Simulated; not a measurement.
## Several inputs for LuVO4

Cell: a COD entry (listed for 873 K), atoms as given.

```cif
data_LuVO4
_symmetry_space_group_name_H-M 'I4_1/amd:1'
_symmetry_Int_Tables_number 141
_cell_length_a 7.0367
_cell_length_b 7.0367
_cell_length_c 6.2718
_cell_angle_alpha 90.000
_cell_angle_beta 90.000
_cell_angle_gamma 90.000
loop_
_atom_site_label
_atom_site_type_symbol
_atom_site_symmetry_multiplicity
_atom_site_Wyckoff_symbol
_atom_site_fract_x
_atom_site_fract_y
_atom_site_fract_z
Lu Lu 4 a 0.0000 0.5000 0.2500
V V 4 b 0.0000 0.0000 0.5000
O O 16 h 0.0000 0.1852 0.3301
```

One atom of each set is listed; the run and its k-mesh use a cell of 12 atoms with edges of 5.88, 5.88, 5.88 Å.

Reference run. Level of theory: DFT, PBE, plane waves and PAW, scalar-relativistic, 420 eV cutoff, Γ-centred 5×5×5 k-points, Fermi–Dirac smearing 0.02 eV.

It gives V_zz (10²¹ V/m²) Lu 12.59 (η 0.00), V -3.14 (η 0.00), O -2.03 (η 0.69). Each of these runs changes the input as listed (caps on SCF iterations aside):

A. kpoints.mp_grid.kspacing: not typed → 0.3
B. basis.ecutwfc: not typed → 400 eV

Task: How does each run end, and how far do the gradients move?

Result: 

```tsv
run	Lu V_zz (η)	V V_zz (η)	O V_zz (η)	largest change of a gradient tensor, all atoms	note
A	–	–	–	–	refused: invalid value for `kpoints.mp_grid.kspacing`: mutually exclusive with `grid` — set one or the other
B	12.64 (0.00)	-3.14 (0.00)	-2.02 (0.69)	0.06	converged; cutoff below the recommended one
```

Run B moves a gradient tensor by up to 0.06, on Lu (V_zz from 12.59 to 12.64). Run A holds both a mesh and a spacing.

On the reference run: The calculated pressure of 6 GPa (PBE) comes largely from the unrelaxed atoms: it is 1.7 GPa once they are relaxed in the same cell. The largest force is 1.6 eV/Å, so the atoms aren't at the calculated equilibrium and relaxing them would move these values. Without spin–orbit coupling the gradients at and beside Lu can be off by some per cent, at some sites by more.
